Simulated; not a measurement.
Computed with DFT PBE, scalar-relativistic, plane waves, PAW. Settings: cutoff 420 eV, Γ-centred meshes spaced at most about 0.3 Å⁻¹, and about 0.25 Å⁻¹ or finer for metals (2π included), Gaussian smearing. Spin is collinear in cells that carry moments; the others ran without spin or lost their moments.

These are static total energies at zero pressure.

Two relaxed structures of Ti₂Ag:

A. (parallel moments up to 1.1 μB)

```xyz
3
Lattice="4.6666 0.0000 0.0000 -2.3333 4.0414 0.0000 0.0000 0.0000 2.7870" Properties=species:S:1:pos:R:3 pbc="T T T"
Ti    0.0000    2.6942    1.3935
Ti    2.3333    1.3471    1.3935
Ag    0.0000    0.0000    0.0000
```

B. (no moments)

```xyz
6
Lattice="2.9248 0.0000 0.0000 -1.4624 2.5329 0.0000 0.0000 0.0000 14.1512" Properties=species:S:1:pos:R:3 pbc="T T T"
Ti    0.0000    1.6886    8.1760
Ti    1.4624    0.8443    1.1004
Ti    0.0000    1.6886   13.0508
Ti    1.4624    0.8443    5.9752
Ag    0.0000    1.6886    3.5378
Ag    1.4624    0.8443   10.6134
```

Task: Which form is favoured at zero pressure, and by what margin per atom?

Result: B is lower, by 181 meV/atom. A has space group P6/mmm (No. 191), 17.5 Å³/atom and no gap on its mesh; B has Ti and Ag ordered on hcp sites, space group P6_3/mmc (No. 194), 17.5 Å³/atom and no gap. Counting all near atoms (those within 1.25 times the shortest distance at each site), A has Ti 11, Ag 14 and B has Ti 12, Ag 12. Their magnetic states differ too. Even the lower one lies +0.06 eV/atom against the reference forms of the elements (uncorrected), so neither is stable at this level. Both come from invented guesses. The lowest form computed isn't among them: it has Ti and Ag ordered on fcc sites, space group I4/mmm (No. 139), 17.4 Å³/atom, is reached from a Materials Project cell and lies 124 meV/atom below the best shown.

The magnetic state reached may not be the lowest. Cells relaxed within their symmetry can be saddle points. Some types were kept out of the candidates beforehand, so the set may lack a known form.
